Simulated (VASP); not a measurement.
# ZrSe2 in VASP: a series of runs

One slab, ZrSe2, is run at these levels: PBE; tasks: relaxation of cell and atoms.

Everything below comes from runs of VASP 6.6.1. Logs are shortened: lines on timing, memory, paths and dates and some standing lists are left out, and cuts for length are marked.

## 1. The structure

The cell holds a slab with vacuum, 9 atoms: a = 3.798 Å, b = 3.798 Å, c = 33.480 Å, α = 90.00°, β = 90.00°, γ = 120.00°.

## 2. Relaxation of cell and atoms, PBE

INCAR reads:

```
SYSTEM = ZrSe2
  ALGO = Normal
  EDIFF = 1E-6
  EDIFFG = -0.01
  ENCUT = 600
  GGA = PE
  IBRION = 2
  ISIF = 3
  ISMEAR = 0
  KPAR = 2
  LASPH = .True.
  LATTICE_CONSTRAINTS = .TRUE. .TRUE. .FALSE.
  LCHARG = .False.
  LREAL = .False.
  LWAVE = .False.
  NELM = 80
  NSW = 90
  PREC = Accurate
  SIGMA = 0.03
```

KPOINTS reads:

```
k-points
0
Gamma
  9 9 1
  0 0 0
```

POSCAR reads:

```
ZrSe2
1.0
    3.7980000000      0.0000000000      0.0000000000
   -1.8990000000      3.2891644800      0.0000000000
    0.0000000000      0.0000000000     33.4800000000
Se Zr
6 3
Direct
    0.6666666700      0.3333333300      0.2688172000
    0.3333333300      0.6666666700      0.3612903200
    0.6666666700      0.3333333300      0.4537634400
    0.3333333300      0.6666666700      0.5462365600
    0.6666666700      0.3333333300      0.6387096800
    0.3333333300      0.6666666700      0.7311828000
    0.0000000000      0.0000000000      0.3150537600
    0.0000000000      0.0000000000      0.5000000000
    0.0000000000      0.0000000000      0.6849462400
```

Potentials or basis: VASP PAW PBE potentials, release 64 (Se, Zr_sv).

Started as:

```console
$ cat potpaw_PBE.64/Se/POTCAR potpaw_PBE.64/Zr_sv/POTCAR > POTCAR
$ mpirun -np 2 vasp_std > vasp.out
```

OUTCAR:

```text
SYSTEM = ZrSe2
   EDIFF = 1E-6
   EDIFFG = -0.01
   ENCUT = 600
   GGA = PE
   IBRION = 2
   ISIF = 3
   ISMEAR = 0
   LASPH = .True.
   LREAL = .False.
   NELM = 80
   NSW = 90
   PREC = Accurate

 ion  position               nearest neighbor table
   1  0.667  0.333  0.269-   7 2.68   7 2.68   7 2.68
   2  0.333  0.667  0.361-   7 2.68   7 2.68   7 2.68
   3  0.667  0.333  0.454-   8 2.68   8 2.68   8 2.68
   4  0.333  0.667  0.546-   8 2.68   8 2.68   8 2.68
   5  0.667  0.333  0.639-   9 2.68   9 2.68   9 2.68
   6  0.333  0.667  0.731-   9 2.68   9 2.68   9 2.68
   7  0.000  0.000  0.315-   1 2.68   2 2.68   1 2.68   2 2.68   1 2.68   2 2.68
   8  0.000  0.000  0.500-   3 2.68   4 2.68   4 2.68   3 2.68   3 2.68   4 2.68
   9  0.000  0.000  0.685-   6 2.68   5 2.68   6 2.68   5 2.68   6 2.68   5 2.68

  LATTYP: Found a hexagonal cell.
 ALAT       =     3.7980000000
 C/A-ratio  =     8.8151658768

  Lattice vectors:

 A1 = (   3.7980000000,   0.0000000000,   0.0000000000)
 A2 = (  -1.8990000000,   3.2891644800,   0.0000000000)
 A3 = (   0.0000000000,   0.0000000000,  33.4800000000)

Analysis of symmetry for initial positions (statically):
=====================================================================
 Subroutine PRICEL returns:
 Original cell was already a primitive cell.

 Routine SETGRP: Setting up the symmetry group for a
 hexagonal supercell.

 Subroutine GETGRP returns: Found 12 space group operations
 (whereof 12 operations were pure point group operations)
 out of a pool of 24 trial point group operations.

The static configuration has the point symmetry D_3d.

Analysis of symmetry for dynamics (positions and initial velocities):
=====================================================================
 Subroutine PRICEL returns:
 Original cell was already a primitive cell.

 Routine SETGRP: Setting up the symmetry group for a
 hexagonal supercell.

 Subroutine GETGRP returns: Found 12 space group operations
 (whereof 12 operations were pure point group operations)
 out of a pool of 24 trial point group operations.

The dynamic configuration has the point symmetry D_3d.

 Subroutine INISYM returns: Found 12 space group operations
 (whereof 12 operations are pure point group operations),
 and found     1 'primitive' translations

----------------------------------------------------------------------------------------

                                     Primitive cell

  volume of cell :     418.2404

  direct lattice vectors                    reciprocal lattice vectors
     3.798000000  0.000000000  0.000000000     0.263296472  0.152014289  0.000000000
    -1.899000000  3.289164480  0.000000000     0.000000000  0.304028578  0.000000000
     0.000000000  0.000000000 33.480000000     0.000000000  0.000000000  0.029868578

  length of vectors
     3.798000000  3.797999997 33.480000000     0.304028578  0.304028578  0.029868578

  position of ions in fractional coordinates (direct lattice)
     0.666666670  0.333333330  0.268817200
     0.333333330  0.666666670  0.361290320
     0.666666670  0.333333330  0.453763440
     0.333333330  0.666666670  0.546236560
     0.666666670  0.333333330  0.638709680
     0.333333330  0.666666670  0.731182800
     0.000000000  0.000000000  0.315053760
     0.000000000  0.000000000  0.500000000
     0.000000000  0.000000000  0.684946240

  ion indices of the primitive-cell ions
   primitive index   ion index
                 1           1
                 2           2
                 3           3
                 4           4
                 5           5
                 6           6
                 7           7
                 8           8
                 9           9

----------------------------------------------------------------------------------------

 KPOINTS: k-points

Automatic generation of k-mesh.
 Grid dimensions read from file:
 generate k-points for:    9    9    1

 Generating k-lattice:

  Cartesian coordinates                     Fractional coordinates (reciprocal lattice)
     0.029255164  0.016890477  0.000000000     0.111111111 -0.000000000  0.000000000
     0.000000000  0.033780953  0.000000000     0.000000000  0.111111111  0.000000000
     0.000000000  0.000000000  0.029868578     0.000000000  0.000000000  1.000000000

  Length of vectors
     0.033780953  0.033780953  0.029868578

  Shift w.r.t. Gamma in fractional coordinates (k-lattice)
     0.000000000  0.000000000  0.000000000

 Subroutine IBZKPT returns following result:
 ===========================================

 Found     12 irreducible k-points:

 Following reciprocal coordinates:
            Coordinates               Weight
  0.000000  0.000000  0.000000      1.000000
  0.111111 -0.000000  0.000000      6.000000
  0.222222 -0.000000  0.000000      6.000000
  0.333333 -0.000000  0.000000      6.000000
  0.444444 -0.000000  0.000000      6.000000
  0.111111  0.111111  0.000000      6.000000
  0.222222  0.111111  0.000000     12.000000
  0.333333  0.111111  0.000000     12.000000
  0.444444  0.111111  0.000000      6.000000
  0.222222  0.222222  0.000000      6.000000
  0.333333  0.222222  0.000000     12.000000
  0.333333  0.333333  0.000000      2.000000
   k-points           NKPTS =     12   k-points in BZ     NKDIM =     12   number of bands    NBANDS=     43
   number of dos      NEDOS =    301   number of ions     NIONS =      9
   total plane-waves  NPLWV = 243000
   dimension x,y,z NGX =    30 NGY =   30 NGZ =  270
   dimension x,y,z NGXF=    60 NGYF=   60 NGZF=  540
   ions per type =               6   3
   NGX,Y,Z   is equivalent  to a cutoff of  13.13, 13.13, 13.41 a.u.
   NGXF,Y,Z  is equivalent  to a cutoff of  26.26, 26.26, 26.81 a.u.
 SYSTEM =  ZrSe2
   PREC   = accura    normal or accurate (medium, high low for compatibility)
   ISTART =      0    job   : 0-new  1-cont  2-samecut
   ICHARG =      2    charge: 1-file 2-atom 10-const
   ISPIN  =      1    spin polarized calculation?
   LNONCOLLINEAR =      F non collinear calculations
   LSORBIT =      F    spin-orbit coupling
   LASPH  =      T    aspherical Exc in radial PAW
   ENCUT  =  600.0 eV  44.10 Ry    6.64 a.u.   7.59  7.59 66.87*2*pi/ulx,y,z
   NELM   =     80;   NELMIN=  2; NELMDL= -5     # of ELM steps
   EDIFF  = 0.1E-05   stopping-criterion for ELM
   LREAL  =      F    real-space projection
   EDIFFG = -.1E-01   stopping-criterion for IOM
   NSW    =     90    number of steps for IOM
   IBRION =      2    ionic relax: 0-MD 1-quasi-New 2-CG
   NFREE  =      1    steps in history (QN), initial steepest desc. (CG)
   ISIF   =      3    stress and relaxation
   ISYM   =      2    0-nonsym 1-usesym 2-fastsym
   POTIM  = 0.5000    time-step for ionic-motion
   TEBEG  =    0.0;   TEEND  =   0.0 temperature during run
   PSTRESS=    0.0 pullay stress
   NELECT =      72.0000    total number of electrons
   NUPDOWN=      -1.0000    fix difference up-down
   EMIN   =  10.00;   EMAX   =-10.00  energy-range for DOS
   EFERMI =   0.00;   METHOD = LEGACY
   ISMEAR =     0;   SIGMA  =   0.03  broadening in eV -4-tet -1-fermi 0-gaus
   EFERMI_NEDOS =   21; number of points for ismear=-14 and -15
   IALGO  =     38    algorithm
   IMIX   =      4    mixing-type and parameters
     AMIX     =   0.40;   BMIX     =  1.00
     AMIX_MAG =   1.60;   BMIX_MAG =  1.00
  volume/ion in A,a.u.               =      46.47       313.60
  Fermi-wavevector in a.u.,A,eV,Ry     =   0.910703  1.720980 11.284411  0.829381
  Thomas-Fermi vector in A             =   2.034897
   LORBIT       =      0    0 simple, 1 ext, 2 COOP (PROOUT), +10 PAW based schemes
   GGA     = PE    functional components
   LHFCALC =     F    Hartree Fock is set to
   AEXX    =    0.0000 exact exchange contribution
   IVDW    =     0    specifies the selected vdW correction
   LEPSILON=     F    determine dielectric tensor
   LRPA    =     F    only Hartree local field effects (RPA)
 conjugate gradient relaxation of ions
 non-spin polarized calculation
 Gauss-broadening in eV      SIGMA  =   0.03
  energy-cutoff  :      600.00
  volume of cell :      418.24
 maximum number of plane-waves:     14019
   NGX = 15   NGY = 15   NGZ =133

--------------------------------------- Ionic step        1  -------------------------------------------

 number of electron      72.0000001 magnetization

 Free energy of the ion-electron system (eV)
  ---------------------------------------------------
  ext. energy  EPLUGINS =         0.00000000
  ---------------------------------------------------
  free energy    TOTEN  =       -58.71633827 eV

  energy without entropy =      -58.71633827  energy(sigma->0) =      -58.71633827

------------------------ aborting loop because EDIFF is reached ----------------------------------------

  FORCE on cell =-STRESS in cart. coord.  units (eV):
  Direction    XX          YY          ZZ          XY          YZ          ZX
  --------------------------------------------------------------------------------------
  -------------------------------------------------------------------------------------
  Total        2.0611273      2.0611273      4.1835142     -0.0000000      0.0000000      0.0000000
  in kB        7.8956776      7.8956775     16.0260256     -0.0000000      0.0000000      0.0000000
  external PRESSURE =      10.6057936 kB  Pullay stress =       0.0000000 kB
[... 110 lines left out ...]
  FREE ENERGIE OF THE ION-ELECTRON SYSTEM (eV)
  ---------------------------------------------------
  free  energy   TOTEN  =       -58.7404837538 eV

  energy  without entropy=      -58.7404837538  energy(sigma->0) =      -58.74048375

 E-fermi :   0.0020     XC(G=0):  -5.6660

 val. band max:       -0.1589081782   @ k =   0.0000   0.0000   0.0000
 cond. band min:       0.2791810692   @ k =   0.4444  -0.0000   0.0000
 fundamental gap:      0.4380892474
 Fermi energy:         0.0020313264

 k-point     1 :       0.0000    0.0000    0.0000
  band No.  band energies     occupation
      1     -49.6420      2.00000
      2     -49.6420      2.00000
      3     -49.6382      2.00000
      4     -27.6746      2.00000
      5     -27.6746      2.00000
      6     -27.6714      2.00000
[... 541 lines left out ...]
     42       2.2400      0.00000
     43       2.2400      0.00000

[... ionic steps 4 to 31 ...]

--------------------------------------- Ionic step       32  -------------------------------------------

 number of electron      72.0000007 magnetization

------------------------ aborting loop because EDIFF is reached ----------------------------------------
[... 81 lines left out ...]
--------------------------------------- Ionic step       34  -------------------------------------------

 number of electron      72.0000006 magnetization

 Free energy of the ion-electron system (eV)
  ---------------------------------------------------
  ext. energy  EPLUGINS =         0.00000000
  ---------------------------------------------------
  free energy    TOTEN  =       -58.79747494 eV

  energy without entropy =      -58.79747494  energy(sigma->0) =      -58.79747494

 E-fermi :  -0.0237     XC(G=0):  -5.6467

 val. band max:       -0.1799100330   @ k =   0.0000   0.0000   0.0000
 cond. band min:       0.2722424824   @ k =   0.4444  -0.0000   0.0000
 fundamental gap:      0.4521525154
 Fermi energy:        -0.0237404354

 k-point     1 :       0.0000    0.0000    0.0000
  band No.  band energies     occupation
      1     -49.6596      2.00000
      2     -49.6592      2.00000
      3     -49.6592      2.00000
      4     -27.6923      2.00000
      5     -27.6914      2.00000
      6     -27.6914      2.00000
[... 577 lines left out ...]
  FREE ENERGIE OF THE ION-ELECTRON SYSTEM (eV)
  ---------------------------------------------------
  free  energy   TOTEN  =       -58.7974749417 eV

  energy  without entropy=      -58.7974749417  energy(sigma->0) =      -58.79747494

 reached required accuracy - stopping structural energy minimisation
```

It took 78 min on 2 MPI ranks of Intel Xeon Platinum 8375C at 2.90GHz (Ice Lake), shared host; peak memory 0.7 GiB.

What came out:

```
Free energy                            : -58.7975 eV
Relaxed volume                         : 46.52 Å³/atom
Relaxed cell                           : a = 3.800 Å, b = 3.800 Å, c = 33.480 Å, α = 90.00°, β = 90.00°, γ = 120.00°
Space group after relaxing (to 0.05 Å) : P-3m1 (No. 164)
Energy gained by relaxing              : 9.0 meV/atom
Ionic steps                            : 34
Largest force after relaxing           : 0.006 eV/Å
Band gap on the k mesh                 : 0.45 eV, indirect (least direct gap 1.11 eV)
```

Forces in eV/Å, atoms in the order of the input:
```
Se   0.000  0.000 -0.002
Se   0.000  0.000 -0.005
Se   0.000  0.000 -0.006
Se   0.000  0.000  0.006
Se   0.000  0.000  0.005
Se   0.000  0.000  0.002
Zr   0.000  0.000  0.000
Zr   0.000  0.000  0.000
Zr   0.000  0.000  0.000
```

The path:
```csv
step,energy change (eV),largest force (eV/Å),pressure (GPa),volume (Å³)
1,0.0000,0.3679,1.06,418.24
2,-0.0171,0.0534,-0.30,427.53
3,-0.0241,0.1353,0.17,424.22
4,-0.0280,0.1072,0.17,423.03
5,-0.0326,0.0508,0.17,419.49
6,-0.0327,0.0485,0.18,419.59
7,-0.0315,0.0656,0.17,421.31
8,-0.0327,0.0460,0.17,419.69
9,-0.0333,0.0482,0.16,419.76
10,-0.0350,0.0536,0.12,419.96
11,-0.0376,0.0872,0.03,420.38
12,-0.0398,0.1959,-0.14,421.21
13,-0.0400,0.1958,-0.14,421.19
14,-0.0403,0.1956,-0.13,421.11
15,-0.0411,0.1956,-0.12,420.95
16,-0.0425,0.1954,-0.09,420.64
17,-0.0451,0.1949,-0.03,420.02
18,-0.0488,0.1947,0.08,418.77
19,-0.0510,0.1959,0.32,416.29
20,-0.0532,0.1921,0.31,416.33
21,-0.0591,0.1811,0.26,416.43
22,-0.0677,0.1618,0.17,416.65
23,-0.0743,0.2110,0.00,417.09
24,-0.0796,0.0807,-0.05,417.90
25,-0.0801,0.0629,-0.07,418.20
26,-0.0801,0.0609,-0.07,418.22
27,-0.0807,0.0325,0.02,417.92
28,-0.0807,0.0255,0.05,417.84
29,-0.0811,0.0104,0.01,418.58
30,-0.0811,0.0159,0.01,418.79
31,-0.0811,0.0195,0.00,418.88
32,-0.0811,0.0179,0.00,418.84
33,-0.0811,0.0165,0.00,418.81
34,-0.0811,0.0061,0.02,418.66
```

Final structure:
```cif
data_structure
_symmetry_space_group_name_H-M 'P 1'
_symmetry_Int_Tables_number 1
_cell_length_a 3.7999
_cell_length_b 3.7999
_cell_length_c 33.4800
_cell_angle_alpha 90.000
_cell_angle_beta 90.000
_cell_angle_gamma 120.000
_cell_volume 418.66
loop_
_atom_site_label
_atom_site_type_symbol
_atom_site_fract_x
_atom_site_fract_y
_atom_site_fract_z
_atom_site_occupancy
Se1 Se 0.66667 0.33333 0.25123 1
Se2 Se 0.33333 0.66667 0.34583 1
Se3 Se 0.66667 0.33333 0.45272 1
Se4 Se 0.33333 0.66667 0.54728 1
Se5 Se 0.66667 0.33333 0.65417 1
Se6 Se 0.33333 0.66667 0.74877 1
Zr1 Zr 0.00000 0.00000 0.29853 1
Zr2 Zr 0.00000 0.00000 0.50000 1
Zr3 Zr 0.00000 0.00000 0.70147 1
```

Levels at points of the mesh, in eV from the valence-band top:
```
           k point  band 32  band 33  band 34  band 35  band 36  band 37  band 38  band 39  band 40  band 41
(0.00, 0.00, 0.00)    -0.05    -0.02    -0.02     0.00     0.00     1.11     1.11     1.11     1.11     1.11
```

Caveat: without dispersion, layers of such crystals drift apart on relaxing, which shifts levels and gaps; volumes and pressures include the vacuum. PBE gaps usually lie below the measured ones, often by a third to a half.

## 3. Relaxation of cell and atoms, PBE

INCAR, as its differences from that of step 2:

```diff
@@ -2,4 +2,4 @@
   ALGO = Normal
-  EDIFF = 1E-6
-  EDIFFG = -0.01
+  EDIFF = 1E-7
+  EDIFFG = -0.005
   ENCUT = 600
```

KPOINTS is that of step 2.

POSCAR reads:

```
ZrSe2                                   
1.0
    3.7999230268     -0.0000000000      0.0000000000
   -1.8999615134      3.2908298700      0.0000000000
    0.0000000000      0.0000000000     33.4800000000
  Se              Zr            
     6     3
Direct
     0.6666666699999979    0.3333333300000021    0.2512348719398633
     0.3333333300000021    0.6666666699999979    0.3458347135911670
     0.6666666699999979    0.3333333300000021    0.4527192189215006
     0.3333333300000021    0.6666666699999979    0.5472807810784990
     0.6666666699999979    0.3333333300000021    0.6541652864088328
     0.3333333300000021    0.6666666699999979    0.7487651280601371
     0.0000000000000000    1.0000000000000000    0.2985337850324182
     0.0000000000000000    0.0000000000000000    0.5000000000000000
     0.0000000000000000    0.0000000000000000    0.7014662149675818
```

Potentials or basis: VASP PAW PBE potentials, release 64 (Se, Zr_sv).

Started as:

```console
$ cat potpaw_PBE.64/Se/POTCAR potpaw_PBE.64/Zr_sv/POTCAR > POTCAR
$ mpirun -np 2 vasp_std > vasp.out
```

Wall time 13 min (2 MPI ranks of Intel Xeon Platinum 8375C at 2.90GHz (Ice Lake), shared host); peak memory 0.7 GiB.

The run converged. Its results:

```yaml
Free_energy: -58.7975 eV
Relaxed_volume: 46.54 Å³/atom
Relaxed_cell: a = 3.801 Å, b = 3.801 Å, c = 33.480 Å, α = 90.00°, β = 90.00°, γ = 120.00°
Space_group_after_relaxing_to_0.05_Å: P-3m1 (No. 164)
Energy_gained_by_relaxing: 0.0 meV/atom
Ionic_steps: 8
Largest_force_after_relaxing: 0.004 eV/Å
Band_gap_on_the_k_mesh: 0.45 eV, indirect (least direct gap 1.11 eV)
```

Forces in eV/Å, atoms in the order of the input:
```
Se   0.000  0.000  0.000
Se   0.000  0.000 -0.004
Se   0.000  0.000  0.001
Se   0.000  0.000 -0.001
Se   0.000  0.000  0.004
Se   0.000  0.000  0.000
Zr   0.000  0.000 -0.003
Zr   0.000  0.000  0.000
Zr   0.000  0.000  0.003
```

Final structure:
```
CELL_PARAMETERS angstrom
3.80074 0.00000 0.00000
-1.90037 3.29153 0.00000
0.00000 0.00000 33.48000
ATOMIC_POSITIONS crystal
Se 0.66667 0.33333 0.25123
Se 0.33333 0.66667 0.34582
Se 0.66667 0.33333 0.45271
Se 0.33333 0.66667 0.54729
Se 0.66667 0.33333 0.65418
Se 0.33333 0.66667 0.74877
Zr 0.00000 0.00000 0.29853
Zr 0.00000 0.00000 0.50000
Zr 0.00000 0.00000 0.70147
```

Levels at points of the mesh, in eV from the valence-band top:
| k point | band 33 | band 34 | band 35 | band 36 | band 37 | band 38 | band 39 | band 40 |
| --- | --- | --- | --- | --- | --- | --- | --- | --- |
| (0.00, 0.00, 0.00) | -0.02 | -0.02 | 0.00 | 0.00 | 1.11 | 1.11 | 1.11 | 1.11 |

Caveat: without dispersion, layers of such crystals drift apart on relaxing, which shifts levels and gaps; volumes and pressures include the vacuum.
